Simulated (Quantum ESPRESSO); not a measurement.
# Si (I4/mmm) in Quantum ESPRESSO: settings compared, part 2 of 2

Quantum ESPRESSO 7.5. Earlier steps stand in the parts before.

**3. Phonon dispersion, PBEsol**

pw.in reads:

```
&CONTROL
  calculation = 'scf'
  prefix = 'pwscf'
  outdir = './tmp'
  pseudo_dir = './pseudo'
  tprnfor = .true.
  tstress = .true.
  disk_io = 'low'
/
&SYSTEM
  ibrav = 0
  celldm(1) = 8
  nat = 1
  ntyp = 1
  ecutwfc = 36
  nbnd = 7
  occupations = 'smearing'
  smearing = 'mv'
  degauss = 0.01999163
/
&ELECTRONS
  conv_thr = 2d-10
  electron_maxstep = 120
  mixing_beta = 0.5
/
ATOMIC_SPECIES
Si    28.0850 Si.upf
CELL_PARAMETERS alat
 -0.3843029557206   0.3843029557206   0.3118827263335
  0.3843029557206  -0.3843029557206   0.3118827263335
  0.3843029557206   0.3843029557206  -0.3118827263335
ATOMIC_POSITIONS crystal
Si     0.0000000000    0.0000000000    0.0000000000
K_POINTS automatic
14 14 14 0 0 0
```

relax.in reads:

```
&CONTROL
  calculation = 'vc-relax'
  prefix = 'pwscf'
  outdir = './tmp'
  pseudo_dir = './pseudo'
  tprnfor = .true.
  tstress = .true.
  disk_io = 'low'
  nstep = 40
  forc_conv_thr = 0.0001
  etot_conv_thr = 1d-06
/
&SYSTEM
  ibrav = 0
  celldm(1) = 8
  nat = 1
  ntyp = 1
  ecutwfc = 36
  nbnd = 7
  occupations = 'smearing'
  smearing = 'mv'
  degauss = 0.01999163
/
&ELECTRONS
  conv_thr = 2d-10
  electron_maxstep = 120
  mixing_beta = 0.5
/
&IONS
  ion_dynamics = 'bfgs'
/
&CELL
  cell_dynamics = 'bfgs'
  press = 0
  press_conv_thr = 0.2
/
ATOMIC_SPECIES
Si    28.0850 Si.upf
CELL_PARAMETERS alat
 -0.3843029557206   0.3843029557206   0.3118827263335
  0.3843029557206  -0.3843029557206   0.3118827263335
  0.3843029557206   0.3843029557206  -0.3118827263335
ATOMIC_POSITIONS crystal
Si     0.0000000000    0.0000000000    0.0000000000
K_POINTS automatic
14 14 14 0 0 0
```

scf2.in reads:

```
&CONTROL
  calculation = 'scf'
  prefix = 'pwscf'
  outdir = './tmp'
  pseudo_dir = './pseudo'
  tprnfor = .true.
  tstress = .true.
  disk_io = 'low'
/
&SYSTEM
  ibrav = 0
  celldm(1) = 8
  nat = 1
  ntyp = 1
  ecutwfc = 36
  nbnd = 7
  occupations = 'smearing'
  smearing = 'mv'
  degauss = 0.01999163
/
&ELECTRONS
  conv_thr = 1d-13
  electron_maxstep = 120
  mixing_beta = 0.5
  startingpot = 'file'
  startingwfc = 'file'
/
ATOMIC_SPECIES
Si    28.0850 Si.upf
CELL_PARAMETERS alat
 -0.3857202532668   0.3857202532668   0.3118726554633
  0.3857202532668  -0.3857202532668   0.3118726554633
  0.3857202532668   0.3857202532668  -0.3118726554633
ATOMIC_POSITIONS crystal
Si     0.0000000000    0.0000000000    0.0000000000
K_POINTS automatic
14 14 14 0 0 0
```

ph.in reads:

```
phonon_bands of Si
&INPUTPH
  prefix = 'pwscf'
  outdir = './tmp'
  tr2_ph = 1d-18
  fildyn = 'dyn'
  niter_ph = 90
  alpha_mix(1) = 0.4
  ldisp = .true.
  nq1 = 2
  nq2 = 2
  nq3 = 2
/
```

q2r.in reads:

```
&INPUT
  fildyn = 'dyn'
  zasr = 'crystal'
  flfrc = 'fc'
/
```

matdyn.in reads:

```
&INPUT
  asr = 'crystal'
  flfrc = 'fc'
  flfrq = 'freq'
  q_in_cryst_coord = .true.
  flvec = ' '
/
80
 0.0000000000  0.0000000000  0.0000000000
 0.0000000000  0.0000000000  0.0625000000
 0.0000000000  0.0000000000  0.1250000000
 0.0000000000  0.0000000000  0.1875000000
 0.0000000000  0.0000000000  0.2500000000
 0.0000000000  0.0000000000  0.3125000000
 0.0000000000  0.0000000000  0.3750000000
 0.0000000000  0.0000000000  0.4375000000
 0.0000000000  0.0000000000  0.5000000000
-0.0625000000  0.0625000000  0.5000000000
-0.1250000000  0.1250000000  0.5000000000
-0.1875000000  0.1875000000  0.5000000000
-0.2500000000  0.2500000000  0.5000000000
-0.3125000000  0.3125000000  0.5000000000
-0.3750000000  0.3750000000  0.5000000000
-0.4375000000  0.4375000000  0.5000000000
-0.5000000000  0.5000000000  0.5000000000
-0.4583333333  0.4583333333  0.4583333333
-0.4166666667  0.4166666667  0.4166666667
-0.3750000000  0.3750000000  0.3750000000
-0.3333333333  0.3333333333  0.3333333333
-0.2916666667  0.2916666667  0.2916666667
-0.2500000000  0.2500000000  0.2500000000
-0.2083333333  0.2083333333  0.2083333333
-0.1666666667  0.1666666667  0.1666666667
-0.1250000000  0.1250000000  0.1250000000
-0.0833333333  0.0833333333  0.0833333333
-0.0416666667  0.0416666667  0.0416666667
 0.0000000000  0.0000000000  0.0000000000
 0.0318028269  0.0318028269 -0.0318028269
 0.0636056539  0.0636056539 -0.0636056539
 0.0954084808  0.0954084808 -0.0954084808
 0.1272113078  0.1272113078 -0.1272113078
 0.1590141347  0.1590141347 -0.1590141347
 0.1908169617  0.1908169617 -0.1908169617
 0.2226197886  0.2226197886 -0.2226197886
 0.2544226156  0.2544226156 -0.2544226156
 0.2862254425  0.2862254425 -0.2862254425
 0.3180282695  0.3180282695 -0.3180282695
 0.3498310964  0.3498310964 -0.3498310964
 0.3816339234  0.3816339234 -0.3816339234
 0.4134367503  0.4134367503 -0.4134367503
 0.3970930753  0.3970930753 -0.3470930753
 0.3807494002  0.3807494002 -0.2807494002
 0.3644057252  0.3644057252 -0.2144057252
 0.3480620502  0.3480620502 -0.1480620502
 0.3317183752  0.3317183752 -0.0817183752
 0.3153747001  0.3153747001 -0.0153747001
 0.2990310251  0.2990310251  0.0509689749
 0.2826873501  0.2826873501  0.1173126499
 0.2663436750  0.2663436750  0.1836563250
 0.2500000000  0.2500000000  0.2500000000
 0.2083333333  0.2916666667  0.2083333333
 0.1666666667  0.3333333333  0.1666666667
 0.1250000000  0.3750000000  0.1250000000
 0.0833333333  0.4166666667  0.0833333333
 0.0416666667  0.4583333333  0.0416666667
 0.0000000000  0.5000000000  0.0000000000
-0.0459374167  0.5096181389  0.0459374167
-0.0918748334  0.5192362777  0.0918748334
-0.1378122501  0.5288544166  0.1378122501
-0.1837496668  0.5384725554  0.1837496668
-0.2296870835  0.5480906943  0.2296870835
-0.2756245002  0.5577088331  0.2756245002
-0.3215619169  0.5673269720  0.3215619169
-0.3674993336  0.5769451108  0.3674993336
-0.4134367503  0.5865632497  0.4134367503
-0.4422911669  0.5577088331  0.4422911669
-0.4711455834  0.5288544166  0.4711455834
-0.5000000000  0.5000000000  0.5000000000
 0.0000000000  0.0000000000  0.5000000000
 0.0277777778  0.0277777778  0.4722222222
 0.0555555556  0.0555555556  0.4444444444
 0.0833333333  0.0833333333  0.4166666667
 0.1111111111  0.1111111111  0.3888888889
 0.1388888889  0.1388888889  0.3611111111
 0.1666666667  0.1666666667  0.3333333333
 0.1944444444  0.1944444444  0.3055555556
 0.2222222222  0.2222222222  0.2777777778
 0.2500000000  0.2500000000  0.2500000000
```

matdyn_dos.in reads:

```
&INPUT
  asr = 'crystal'
  flfrc = 'fc'
  dos = .true.
  fldos = 'phdos'
  nk1 = 21
  nk2 = 21
  nk3 = 21
  deltaE = 1
  flvec = ' '
  flfrq = ' '
/
```

matdyn_mesh.in reads:

```
&INPUT
  asr = 'crystal'
  flfrc = 'fc'
  flfrq = 'mesh'
  q_in_cryst_coord = .true.
  flvec = ' '
/
1000
 0.05000000  0.05000000  0.05000000
 0.05000000  0.05000000  0.15000000
 0.05000000  0.05000000  0.25000000
[... 997 further points of the even 10 x 10 x 10 mesh, shifted by half a step ...]
```

Potentials or basis: PseudoDojo 0.4.1 SR PBEsol standard.

Started as:

```sh
$ OMP_NUM_THREADS=1 pw.x -in pw.in > pw.out
$ OMP_NUM_THREADS=1 pw.x -in relax.in > relax.out
$ OMP_NUM_THREADS=1 pw.x -in scf2.in > scf2.out
$ OMP_NUM_THREADS=1 ph.x -in ph.in > ph.out
$ OMP_NUM_THREADS=1 q2r.x -in q2r.in > q2r.out
$ OMP_NUM_THREADS=1 matdyn.x -in matdyn.in > matdyn.out
$ OMP_NUM_THREADS=1 matdyn.x -in matdyn_dos.in > matdyn_dos.out
$ OMP_NUM_THREADS=1 matdyn.x -in matdyn_mesh.in > matdyn_mesh.out
```

pw.out:

```text
This program is part of the open-source Quantum ESPRESSO suite
     for quantum simulation of materials; please cite
[... 9 lines left out ...]
     --------------------
     sticks:   dense  smooth     PW     G-vecs:    dense   smooth      PW
     Sum         253     253    109                 2765     2765     799

     Using Slab Decomposition

     bravais-lattice index     =            0
     lattice parameter (alat)  =       8.0000  a.u.
     unit-cell volume          =      94.3341 (a.u.)^3
     number of atoms/cell      =            1
     number of atomic types    =            1
     number of electrons       =         4.00
     number of Kohn-Sham states=            7
     kinetic-energy cutoff     =      36.0000  Ry
     charge density cutoff     =     144.0000  Ry
     scf convergence threshold =      2.0E-10
     mixing beta               =       0.5000
     number of iterations used =            8  plain     mixing
     Exchange-correlation= PBESOL
                           (   1   4  10   8   0   0   0)

     celldm(1)=   8.000000  celldm(2)=   0.000000  celldm(3)=   0.000000
     celldm(4)=   0.000000  celldm(5)=   0.000000  celldm(6)=   0.000000

     crystal axes: (cart. coord. in units of alat)
               a(1) = (  -0.384303   0.384303   0.311883 )
               a(2) = (   0.384303  -0.384303   0.311883 )
               a(3) = (   0.384303   0.384303  -0.311883 )

     reciprocal axes: (cart. coord. in units 2 pi/alat)
               b(1) = (  0.000000  1.301057  1.603167 )
               b(2) = (  1.301057  0.000000  1.603167 )
               b(3) = (  1.301057  1.301057  0.000000 )

     PseudoPot. # 1 for Si read from file:
     Si.upf
     Pseudo is Norm-conserving + core correction, Zval =  4.0
     Generated using ONCVPSP code by D. R. Hamann
     Using radial grid of 1510 points,  6 beta functions with:
                l(1) =   0
                l(2) =   0
                l(3) =   1
                l(4) =   1
                l(5) =   2
                l(6) =   2

     atomic species   valence    mass     pseudopotential
     Si                4.00    28.08500     Si( 1.00)

     16 Sym. Ops., with inversion, found

   Cartesian axes

     site n.     atom                  positions (alat units)
         1        Si     tau(   1) = (   0.0000000   0.0000000   0.0000000  )

     number of k points=   244  Marzari-Vanderbilt smearing, width (Ry)=  0.0200

     Number of k-points >= 100: set verbosity='high' to print them.

     Dense  grid:     2765 G-vectors     FFT dimensions: (  20,  20,  20)

     Initial potential from superposition of free atoms

     starting charge       3.9994, renormalised to       4.0000
     Starting wfcs are    4 randomized atomic wfcs +    3 random wfcs

     Self-consistent Calculation

     iteration #  1     ecut=    36.00 Ry     beta= 0.50
     Davidson diagonalization with overlap
     ethr =  1.00E-02,  avg # of iterations =  5.9

     Threshold (ethr) on eigenvalues was too large:
     Diagonalizing with lowered threshold

     Davidson diagonalization with overlap
     ethr =  1.09E-04,  avg # of iterations =  3.7

     total energy              =      -8.43711580 Ry
     estimated scf accuracy    <       0.00424499 Ry

     iteration #  2     ecut=    36.00 Ry     beta= 0.50
     Davidson diagonalization with overlap
     ethr =  1.06E-04,  avg # of iterations =  1.0

     total energy              =      -8.43685220 Ry
     estimated scf accuracy    <       0.00083662 Ry

     iteration #  3     ecut=    36.00 Ry     beta= 0.50
     Davidson diagonalization with overlap
     ethr =  2.09E-05,  avg # of iterations =  1.7

     total energy              =      -8.43689684 Ry
     estimated scf accuracy    <       0.00000463 Ry

     iteration #  4     ecut=    36.00 Ry     beta= 0.50
     Davidson diagonalization with overlap
     ethr =  1.16E-07,  avg # of iterations =  3.5

     total energy              =      -8.43689836 Ry
     estimated scf accuracy    <       0.00000004 Ry

     iteration #  5     ecut=    36.00 Ry     beta= 0.50
     Davidson diagonalization with overlap
     ethr =  9.74E-10,  avg # of iterations =  2.6

     total energy              =      -8.43689839 Ry
     estimated scf accuracy    <          2.7E-09 Ry

     iteration #  6     ecut=    36.00 Ry     beta= 0.50
     Davidson diagonalization with overlap
     ethr =  6.68E-11,  avg # of iterations =  1.3

     End of self-consistent calculation

     Number of k-points >= 100: set verbosity='high' to print the bands.

     the Fermi energy is    11.1567 ev

!    total energy              =      -8.43689839 Ry
     estimated scf accuracy    <          3.2E-11 Ry
     smearing contrib. (-TS)   =      -0.00015483 Ry
     internal energy E=F+TS    =      -8.43674355 Ry

     The total energy is F=E-TS. E is the sum of the following terms:
     one-electron contribution =       4.81197829 Ry
     hartree contribution      =       0.03475800 Ry
     xc contribution           =      -3.15015301 Ry
     ewald contribution        =     -10.13332683 Ry

     convergence has been achieved in   6 iterations

     Forces acting on atoms (cartesian axes, Ry/au):

     atom    1 type  1   force =     0.00000000    0.00000000    0.00000000

     Total force =     0.000000     Total SCF correction =     0.000000

     Computing stress (Cartesian axis) and pressure

          total   stress  (Ry/bohr**3)                   (kbar)     P=        6.68
   0.00005723  -0.00000000   0.00000000            8.42       -0.00        0.00
   0.00000000   0.00005723  -0.00000000            0.00        8.42       -0.00
   0.00000000  -0.00000000   0.00002169            0.00       -0.00        3.19

=------------------------------------------------------------------------------=
   JOB DONE.
=------------------------------------------------------------------------------=
```

It took 5.6 min on 1 thread of Intel Xeon at 2.50GHz (Skylake/Cascade Lake), shared host; peak memory 0.09 GiB.

Results:

```
Free energy                            : -114.7902 eV
Relaxed volume                         : 14.08 Å³/atom
Relaxed cell                           : a = 2.660 Å, b = 2.660 Å, c = 2.660 Å, α = 104.26°, β = 104.26°, γ = 120.48°
Space group after relaxing (to 0.05 Å) : I4/mmm (No. 139)
Pressure after relaxing                : 0.0 GPa
Band gap on the k mesh                 : none (metal or under the smearing width)
Highest phonon frequency               : 310 cm⁻¹
Most unstable mode                     : 164i cm⁻¹
```

Step by step:
```csv
step,energy change (eV),largest force (eV/Å),pressure (GPa),volume (Å³)
1,0.0000,0.0000,0.67,13.98
2,-0.0002,0.0000,0.34,14.03
3,-0.0003,0.0000,0.03,14.07
4,-0.0003,0.0000,-0.03,14.08
5,-0.0003,0.0000,-0.03,14.08
6,-0.0003,0.0000,-0.01,14.08
```

Final structure:
```
Si
1.0
    -1.63291    1.63291    1.32029
     1.63291   -1.63291    1.32029
     1.63291    1.63291   -1.32029
Si
1
Direct
  0.00000 0.00000 0.00000
```

Levels at points of the mesh, in eV from the Fermi level:
```
              k point  band 1  band 2  band 3  band 4  band 5  band 6
   (0.00, 0.00, 0.00)  -14.72    9.47    9.98    9.98   12.82   13.78
  (0.00, 0.00, -0.50)   -8.58   -7.43    9.02   11.48   11.65   11.74
  (0.00, -0.50, 0.00)   -6.46   -6.08    4.73    6.25    6.47    9.19
(-0.50, -0.50, -0.50)   -2.46   -2.46   -1.59    1.10    4.21    6.58
```

Phonon frequencies in cm⁻¹ (negative: imaginary):
```
               q point   frequencies
 (0.000, 0.000, 0.000)         0 0 0
 (0.000, 0.000, 0.438)   -161 70 304
(-0.375, 0.375, 0.500)   -45 245 271
(-0.292, 0.292, 0.292)  -108 209 242
 (0.000, 0.000, 0.000)         0 0 0
(0.223, 0.223, -0.223)     95 95 269
(0.397, 0.397, -0.347)   165 234 236
 (0.283, 0.283, 0.117)   124 197 230
 (0.042, 0.458, 0.042)    90 124 287
(-0.276, 0.558, 0.276)   174 204 240
 (0.000, 0.000, 0.500)   -164 71 310
 (0.194, 0.194, 0.306)   131 195 220
```

Phonon frequencies at the corners of the path (cm⁻¹, interpolated; i marks imaginary ones):
| point | frequencies |
| --- | --- |
| Γ | 0 0 0 |
| X | 164i 71 310 |
| M | 47 263 263 |
| Z | 148 243 243 |
| P | 175 175 216 |
| N | 85 120 290 |
| Z1 | 148 243 243 |

Caveat: some modes are imaginary.
